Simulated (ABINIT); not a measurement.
# CaF2 (Fluorite) (Fm-3m) in ABINIT: a series of runs

One crystal, CaF2 (Fluorite), is run at these levels: LDA, PBE; tasks: single point.

All numbers are computed with ABINIT 10.8.3 (patched build); they aren't measurements. Logs are shortened: lines on timing, memory, paths and dates and some standing lists are left out, and cuts for length are marked. The log counts tension as positive stress, the text compression.

### 1 Starting point

It takes space group Fm-3m (No. 225, cubic). Conventional cell: a = 5.462 Å, b = 5.462 Å, c = 5.462 Å, α = 90.00°, β = 90.00°, γ = 90.00°. Ca (site symmetry m-3m) has 8 F at 2.37 Å as nearest neighbours. Around F (site symmetry -43m) lie 4 Ca at 2.37 Å.

### 2 Single point, LDA

The input, run.abi:

```
# Pseudopotentials
pp_dirpath "./"
pseudos "Ca.LDA_PW-JTH.xml, F.LDA_PW-JTH.xml"

# Structure
acell 3*1.0 Angstrom
rprim
     0.0000000000     2.7310000000     2.7310000000
     2.7310000000     0.0000000000     2.7310000000
     2.7310000000     2.7310000000     0.0000000000
ntypat 2
znucl 20 9
natom 3
typat 1 2 2
xcart
     0.0000000000     0.0000000000     0.0000000000
     4.0965000000     4.0965000000     4.0965000000
     1.3655000000     1.3655000000     1.3655000000 Angstrom

# Plane-wave basis
ecut 23.0
pawecutdg 45.0

# k points
kptopt 1
ngkpt 10 10 10
nshiftk 1
shiftk 0.0 0.0 0.0

# Exchange and correlation
ixc 7

# Bands and occupations
nband 16
occopt 3
tsmear 0.05 eV

# SCF cycle
nstep 100
tolvrs 1.0e-9

# Output
iomode 3
prtwf 0
prtden 0
prteig 0
prtebands 0
enunit 1
```

Potentials or basis: JTH PAW LDA v2.0.

On the command line:

```
$ abinit run.abi > log 2>&1
```

run.abo:

```text
.Version 10.8.3 of ABINIT
 Symmetries : space group Fm -3 m (#225); Bravais cF (face-center cubic)
================================================================================
 Values of the parameters that define the memory need of the present run
     intxc =       0    ionmov =       0      iscf =      17    lmnmax =      18
     lnmax =       6     mgfft =      32  mpssoang =       3    mqgrid =    3001
     natom =       3  nloc_mem =       2    nspden =       1   nspinor =       1
    nsppol =       1      nsym =      48    n1xccc =       1    ntypat =       2
    occopt =       3   xclevel =       1
       mpw =        1460          nfft =       32768          nkpt =          47
 PAW method is used; the additional fine FFT grid is defined by:
   mgfftf=        48    nfftf =    110592
================================================================================
================================================================================

--------------------------------------------------------------------------------
------------- Echo of variables that govern the present computation ------------
--------------------------------------------------------------------------------
 -outvars: echo values of preprocessed input variables --------
            acell      1.8897261259E+00  1.8897261259E+00  1.8897261259E+00 Bohr
              amu      4.00780000E+01  1.89984032E+01
             ecut      2.30000000E+01 Hartree
           enunit           1
              ixc           7
         kptrlatt       10    0    0      0   10    0      0    0   10
          kptrlen      7.29853282E+01
            natom           3
            nband          16
            ngfft          32      32      32
          ngfftdg          48      48      48
             nkpt          47
            nstep         100
             nsym          48
           ntypat           2
           occopt           3
        pawecutdg      4.50000000E+01 Hartree
           prtden           0
        prtebands           0
           prteig           0
            prtwf           0
            rprim      0.0000000000E+00  2.7310000000E+00  2.7310000000E+00
                       2.7310000000E+00  0.0000000000E+00  2.7310000000E+00
                       2.7310000000E+00  2.7310000000E+00  0.0000000000E+00
          spgroup         225
           tolvrs      1.00000000E-09
           tsmear      1.83746611E-03 Hartree
            typat      1  2  2
           useylm           1
           xangst      0.0000000000E+00  0.0000000000E+00  0.0000000000E+00
                       4.0965000000E+00  4.0965000000E+00  4.0965000000E+00
                       1.3655000000E+00  1.3655000000E+00  1.3655000000E+00
            xcart      0.0000000000E+00  0.0000000000E+00  0.0000000000E+00
                       7.7412630748E+00  7.7412630748E+00  7.7412630748E+00
                       2.5804210249E+00  2.5804210249E+00  2.5804210249E+00
             xred      0.0000000000E+00  0.0000000000E+00  0.0000000000E+00
                       7.5000000000E-01  7.5000000000E-01  7.5000000000E-01
                       2.5000000000E-01  2.5000000000E-01  2.5000000000E-01
            znucl       20.00000    9.00000

================================================================================

 chkinp: Checking input parameters for consistency.

================================================================================
== DATASET  1 ==================================================================

--- !DatasetInfo
iteration_state: {dtset: 1, }
dimensions: {natom: 3, nkpt: 47, mband: 16, nsppol: 1, nspinor: 1, nspden: 1, mpw: 1460, }
cutoff_energies: {ecut:  23.0, pawecutdg:  45.0, }
electrons: {nelect:   2.40000000E+01, charge:   0.00000000E+00, occopt:   3.00000000E+00, tsmear:   1.83746611E-03, }
meta: {optdriver: 0, ionmov: 0, optcell: 0, iscf: 17, paral_kgb: 0, }
...

 Exchange-correlation functional for the present dataset will be:
  LDA: Perdew-Wang 92 LSD fit to Ceperley-Alder data - ixc=7
  J.P.Perdew and Y.Wang, PRB 45, 13244 (1992)

 Real(R)+Recip(G) space primitive vectors, cartesian coordinates (Bohr,Bohr^-1):
 R(1)=  0.0000000  5.1608420  5.1608420  G(1)= -0.0968834  0.0968834  0.0968834
 R(2)=  5.1608420  0.0000000  5.1608420  G(2)=  0.0968834 -0.0968834  0.0968834
 R(3)=  5.1608420  5.1608420  0.0000000  G(3)=  0.0968834  0.0968834 -0.0968834
 Unit cell volume ucvol=  2.7491073E+02 bohr^3
 Angles (23,13,12)=  6.00000000E+01  6.00000000E+01  6.00000000E+01 degrees

 Coarse grid specifications (used for wave-functions):

 getcut: wavevector=  0.0000  0.0000  0.0000  ngfft=  32  32  32
         ecut(hartree)=     23.000   => boxcut(ratio)=   2.03089

 Fine grid specifications (used for densities):

 getcut: wavevector=  0.0000  0.0000  0.0000  ngfft=  48  48  48
[... 54 lines left out ...]
- [  0.0000000,   5.1608420,   5.1608420, ]
- [  5.1608420,   0.0000000,   5.1608420, ]
- [  5.1608420,   5.1608420,   0.0000000, ]
lattice_lengths: [   7.29853,    7.29853,    7.29853, ]
lattice_angles: [ 60.000,  60.000,  60.000, ] # degrees, (23, 13, 12)
lattice_volume:   2.7491073E+02
convergence: {deltae:  9.095E-13, res2:  7.095E-11, residm:  4.070E-04, diffor: null, }
etotal    :  -8.61029201E+01
entropy   :   0.00000000E+00
fermie    :   1.31255377E-01
cartesian_stress_tensor: # hartree/bohr^3
- [  2.26355062E-04,   0.00000000E+00,   0.00000000E+00, ]
- [  0.00000000E+00,   2.26355062E-04,   0.00000000E+00, ]
- [  0.00000000E+00,   0.00000000E+00,   2.26355062E-04, ]
pressure_GPa:  -6.6596E+00
xred      :
- [  0.0000E+00,   0.0000E+00,   0.0000E+00, Ca]
- [  7.5000E-01,   7.5000E-01,   7.5000E-01,  F]
- [  2.5000E-01,   2.5000E-01,   2.5000E-01,  F]
cartesian_forces: # hartree/bohr
- [ -0.00000000E+00,  -6.79355895E-32,   1.35871179E-31, ]
- [ -2.03806768E-31,   1.35871179E-31,  -6.79355895E-32, ]
- [  2.03806768E-31,  -6.79355895E-32,  -6.79355895E-32, ]
force_length_stats: {min:   1.51908596E-31, max:   2.54191700E-31, mean:   2.10472385E-31, }
...

 Integrated electronic density in atomic spheres:
 ------------------------------------------------
 Atom  Sphere_radius  Integrated_density
    1        1.91415          7.39057333
    2        1.40289          5.67861440
    3        1.40289          5.67861440

================================================================================

 ----iterations are completed or convergence reached----

 Mean square residual over all n,k,spin=   29.083E-07; max=  40.703E-05
 reduced coordinates (array xred) for    3 atoms
       0.000000000000      0.000000000000      0.000000000000
       0.750000000000      0.750000000000      0.750000000000
       0.250000000000      0.250000000000      0.250000000000
 rms dE/dt=  8.5880E-31; max dE/dt=  2.1036E-30; dE/dt below (all hartree)
    1       0.000000000000      0.000000000000      0.000000000000
    2       0.000000000000      0.000000000000      0.000000000000
    3       0.000000000000      0.000000000000     -0.000000000000

 cartesian coordinates (angstrom) at end:
    1      0.00000000000000     0.00000000000000     0.00000000000000
    2      4.09650000000000     4.09650000000000     4.09650000000000
    3      1.36550000000000     1.36550000000000     1.36550000000000

 cartesian forces (hartree/bohr) at end:
    1     -0.00000000000000    -0.00000000000000     0.00000000000000
    2     -0.00000000000000     0.00000000000000    -0.00000000000000
    3      0.00000000000000    -0.00000000000000    -0.00000000000000
 frms,max,avg= 1.2403285E-31 2.0380677E-31   0.000E+00  0.000E+00  0.000E+00 h/b

 cartesian forces (eV/Angstrom) at end:
    1     -0.00000000000000    -0.00000000000000     0.00000000000000
    2     -0.00000000000000     0.00000000000000    -0.00000000000000
    3      0.00000000000000    -0.00000000000000    -0.00000000000000
 frms,max,avg= 6.3780256E-30 1.0480165E-29   0.000E+00  0.000E+00  0.000E+00 e/A
 length scales=  1.889726125908  1.889726125908  1.889726125908 bohr
              =  1.000000000000  1.000000000000  1.000000000000 angstroms
 Fermi (or HOMO) energy (eV) =   3.57164   Average Vxc (eV)= -10.23728
 Eigenvalues (   eV  ) for nkpt=  47  k points:
 kpt#   1, nband= 16, wtk=  0.00100, kpt=  0.0000  0.0000  0.0000 (reduced coord)
 -35.32513  -19.36829  -18.55393  -16.50798  -16.50798  -16.50798   -1.97398   -1.97398
  -1.97398   -0.07044   -0.07044   -0.07044    7.09659    9.23591    9.23591   11.39393
 prteigrs : prtvol=0 or 1, do not print more k-points.

--- !EnergyTerms
iteration_state     : {dtset: 1, }
comment             : Components of total free energy in Hartree
kinetic             :  2.93085508471232E+01
hartree             :  2.28484979739016E+01
xc                  : -1.11296761352912E+01
Ewald energy        : -6.00259886384456E+01
psp_core            :  2.41444936313442E+00
local_psp           : -7.33946531099606E+01
PAW spherical_terms :  3.87590018856668E+00
internal            : -8.61029195109715E+01
'-kT*entropy'       :  1.87990621797807E-15
total_energy        : -8.61029195109715E+01
total_energy_eV     : -2.34297979971966E+03
...

--- !EnergyTermsDC
iteration_state     : {dtset: 1, }
comment             : '"Double-counting" decomposition of free energy'
band_energy         : -9.47937354056286E+00
Ewald energy        : -6.00259886384456E+01
psp_core            :  2.41444936313442E+00
xc_dc               : -1.93924124889837E+01
PAW spherical_terms :  3.80405212092379E-01
internal            : -8.61029200927653E+01
'-kT*entropy'       :  1.87990621797807E-15
total_energy_dc     : -8.61029200927653E+01
total_energy_dc_eV  : -2.34297981555108E+03
...

--- !EnergyTermsWithPAWCore
iteration_state     : {dtset: 1, }
comment             : 'Components of total free energy, including PAW core contributions'
Total energy        : -8.77763493843610E+02
Total energy DC     : -8.77763494425404E+02
Total energy (eV)   : -2.38851614636002E+04
Total energy DC (eV): -2.38851614794317E+04
...

 Cartesian components of stress tensor (hartree/bohr^3)
  sigma(1 1)=  2.26355062E-04  sigma(3 2)=  0.00000000E+00
  sigma(2 2)=  2.26355062E-04  sigma(3 1)=  0.00000000E+00
  sigma(3 3)=  2.26355062E-04  sigma(2 1)=  0.00000000E+00

-Cartesian components of stress tensor (GPa)         [Pressure= -6.6596E+00 GPa]
- sigma(1 1)=  6.65959584E+00  sigma(3 2)=  0.00000000E+00
- sigma(2 2)=  6.65959584E+00  sigma(3 1)=  0.00000000E+00
- sigma(3 3)=  6.65959584E+00  sigma(2 1)=  0.00000000E+00

== END DATASET(S) ==============================================================
================================================================================

 -outvars: echo values of variables after computation  --------
            acell      1.8897261259E+00  1.8897261259E+00  1.8897261259E+00 Bohr
           etotal     -8.6102920093E+01
            fcart     -0.0000000000E+00 -6.7935589460E-32  1.3587117892E-31
                      -2.0380676838E-31  1.3587117892E-31 -6.7935589460E-32
                       2.0380676838E-31 -6.7935589460E-32 -6.7935589460E-32
            rprim      0.0000000000E+00  2.7310000000E+00  2.7310000000E+00
                       2.7310000000E+00  0.0000000000E+00  2.7310000000E+00
                       2.7310000000E+00  2.7310000000E+00  0.0000000000E+00
           strten      2.2635506195E-04  2.2635506195E-04  2.2635506195E-04
                       0.0000000000E+00  0.0000000000E+00  0.0000000000E+00
           xangst      0.0000000000E+00  0.0000000000E+00  0.0000000000E+00
                       4.0965000000E+00  4.0965000000E+00  4.0965000000E+00
                       1.3655000000E+00  1.3655000000E+00  1.3655000000E+00
             xred      0.0000000000E+00  0.0000000000E+00  0.0000000000E+00
                       7.5000000000E-01  7.5000000000E-01  7.5000000000E-01
                       2.5000000000E-01  2.5000000000E-01  2.5000000000E-01
 Calculation completed.
```

Run time: 35 s. Hardware: 1 thread of Arm Neoverse V1, shared host; peak memory 0.12 GiB.

Results:

```yaml
Free_energy: -2342.9798 eV
Pressure: -6.7 GPa
Band_gap_on_the_k_mesh: 6.91 eV, indirect (least direct gap 7.17 eV)
Valence_electrons_inside_the_program's_atomic_spheres: Ca 7.39; F 5.68
```

Levels at points of the mesh, in eV from the valence-band top:
| k point | band 8 | band 9 | band 10 | band 11 | band 12 | band 13 | band 14 | band 15 | band 16 |
| --- | --- | --- | --- | --- | --- | --- | --- | --- | --- |
| (0.00, 0.00, 0.00) | -2.16 | -2.16 | -0.26 | -0.26 | -0.26 | 6.91 | 9.05 | 9.05 | 11.20 |
| (0.50, 0.00, 0.00) | -1.56 | -1.33 | -1.28 | -0.85 | -0.85 | 9.27 | 9.27 | 9.66 | 10.32 |
| (0.50, 0.50, 0.00) | -1.68 | -1.68 | -0.37 | -0.37 | 0.00 | 7.88 | 9.43 | 10.03 | 10.84 |

### 3 Single point, PBE

The input, run.abi:

```
pp_dirpath "./"
pseudos "Ca.GGA_PBE-JTH.xml, F.GGA_PBE-JTH.xml"

acell 7.2985328152 7.2985328152 7.2985328152
rprim
     0.0000000000     0.7071067812     0.7071067812
     0.7071067812     0.0000000000     0.7071067812
     0.7071067812     0.7071067812     0.0000000000
ntypat 2
znucl 20 9
natom 3
typat 1 2 2
xred
     0.0000000000     0.0000000000     0.0000000000
     0.7500000000     0.7500000000     0.7500000000
     0.2500000000     0.2500000000     0.2500000000

ecut 625.861884 eV
pawecutdg 45.0

kptopt 1
ngkpt 10 10 10
nshiftk 1
shiftk 0.0 0.0 0.0

ixc 11

nband 16
occopt 3
tsmear 0.00183747

nstep 100
tolvrs 1.0e-9

iomode 3
prtwf 0
prtden 0
prteig 0
prtebands 0
enunit 1
```

Potentials or basis: JTH PAW PBE v2.0.

On the command line:

```
$ abinit run.abi > log 2>&1
```

run.abo:

```text
.Version 10.8.3 of ABINIT
 Symmetries : space group Fm -3 m (#225); Bravais cF (face-center cubic)
================================================================================
 Values of the parameters that define the memory need of the present run
     intxc =       0    ionmov =       0      iscf =      17    lmnmax =      18
     lnmax =       6     mgfft =      32  mpssoang =       3    mqgrid =    3001
     natom =       3  nloc_mem =       2    nspden =       1   nspinor =       1
    nsppol =       1      nsym =      48    n1xccc =       1    ntypat =       2
    occopt =       3   xclevel =       2
       mpw =        1460          nfft =       32768          nkpt =          47
 PAW method is used; the additional fine FFT grid is defined by:
   mgfftf=        48    nfftf =    110592
================================================================================
================================================================================

--------------------------------------------------------------------------------
------------- Echo of variables that govern the present computation ------------
--------------------------------------------------------------------------------
 -outvars: echo values of preprocessed input variables --------
            acell      7.2985328152E+00  7.2985328152E+00  7.2985328152E+00 Bohr
              amu      4.00780000E+01  1.89984032E+01
             ecut      2.30000000E+01 Hartree
           enunit           1
              ixc          11
         kptrlatt       10    0    0      0   10    0      0    0   10
          kptrlen      7.29853282E+01
[... 225 lines left out ...]
iteration_state     : {dtset: 1, }
comment             : 'Components of total free energy, including PAW core contributions'
Total energy        : -8.80446746334716E+02
Total energy DC     : -8.80446747926916E+02
Total energy (eV)   : -2.39581764835312E+04
Total energy DC (eV): -2.39581765268572E+04
...

 Cartesian components of stress tensor (hartree/bohr^3)
  sigma(1 1)= -6.66662790E-05  sigma(3 2)=  0.00000000E+00
  sigma(2 2)= -6.66662790E-05  sigma(3 1)=  0.00000000E+00
  sigma(3 3)= -6.66662790E-05  sigma(2 1)=  0.00000000E+00

-Cartesian components of stress tensor (GPa)         [Pressure=  1.9614E+00 GPa]
- sigma(1 1)= -1.96138965E+00  sigma(3 2)=  0.00000000E+00
- sigma(2 2)= -1.96138965E+00  sigma(3 1)=  0.00000000E+00
- sigma(3 3)= -1.96138965E+00  sigma(2 1)=  0.00000000E+00

== END DATASET(S) ==============================================================
================================================================================

 -outvars: echo values of variables after computation  --------
            acell      7.2985328152E+00  7.2985328152E+00  7.2985328152E+00 Bohr
           etotal     -8.6091147779E+01
            fcart     -1.0190338426E-31 -3.3967794752E-32  3.3967794752E-32
                       7.1332368980E-31 -3.3967794752E-32 -3.7364574228E-31
                      -6.1142030554E-31  6.7935589505E-32  3.3967794752E-31
            rprim      0.0000000000E+00  7.0710678120E-01  7.0710678120E-01
                       7.0710678120E-01  0.0000000000E+00  7.0710678120E-01
                       7.0710678120E-01  7.0710678120E-01  0.0000000000E+00
           strten     -6.6666279022E-05 -6.6666279022E-05 -6.6666279022E-05
                       0.0000000000E+00  0.0000000000E+00  0.0000000000E+00
           xangst      0.0000000000E+00  0.0000000000E+00  0.0000000000E+00
                       4.0964999973E+00  4.0964999973E+00  4.0964999973E+00
                       1.3654999991E+00  1.3654999991E+00  1.3654999991E+00
             xred      0.0000000000E+00  0.0000000000E+00  0.0000000000E+00
                       7.5000000000E-01  7.5000000000E-01  7.5000000000E-01
                       2.5000000000E-01  2.5000000000E-01  2.5000000000E-01
 Calculation completed.
```

Run time: 35 s. Hardware: 1 thread of Arm Neoverse V1, shared host; peak memory 0.13 GiB.

What came out:

```
Free energy                                           : -2342.6595 eV
Pressure                                              : 2.0 GPa
Band gap on the k mesh                                : 7.29 eV, indirect (least direct gap 7.54 eV)
Valence electrons inside the program's atomic spheres : Ca 7.41; F 5.71
```

A k mesh can miss the band edges. PBE gaps usually lie below the measured ones, often by a third to a half.
